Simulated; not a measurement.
Runs of the program on SbAs (Stibarsen). It takes space group R-3m (No. 166, trigonal). Conventional cell: a = 4.025 Å, b = 4.025 Å, c = 10.837 Å, α = 90.00°, β = 90.00°, γ = 120.00°. Sb (site symmetry -3m) has 6 As at 2.94 Å as nearest neighbours. As (site symmetry -3m) is surrounded by 6 Sb at 2.94 Å. Measurements of this composition are mostly on another form, of space group No. 160.

| level | cell | cutoff (eV) | smearing | gap on the mesh (eV) | pressure (GPa) | largest force (eV/Å) |
| --- | --- | --- | --- | --- | --- | --- |
| LDA | atoms moved at random, drawn with an rms of 0.1 Å | 221 | tetrahedron | none | (b) | 0.36 |
| PBEsol | atoms moved at random, drawn with an rms of 0.1 Å | 220 | gaussian 0.1 eV | none | -3.9 | 0.23 |
| LDA | as given | 205 | tetrahedron | none | -5.2 | - |
| PBEsol | as given | 205 | gaussian 0.1 eV | none | (a) | - |

Alike in all rows: task single point; potentials or basis all-electron LAPW, scalar-relativistic; no spin polarisation; k mesh 8 × 8 × 8; basis error allowed 0.001 eV/atom.

Problem. Fill in the values left out.

Solution. (a) -4.2; (b) -5.0.

A k mesh can miss the band edges, and the runs leave out spin-orbit coupling on As, Sb.

A gap of «none» marks a metal or a gap under the smearing width.

Not every run made on this cell is shown here.

Wall time of the runs with 2 atoms in the input: PBEsol single point (2 runs), 16 s to 2 min each; LDA single point (2 runs), 18 s to 2.3 min each. They ran on one thread of Arm Neoverse V1 or Intel Xeon at 2.7 GHz. The times give a sense of scale, and aren't a controlled comparison. The hosts were shared, and the program was a development build.
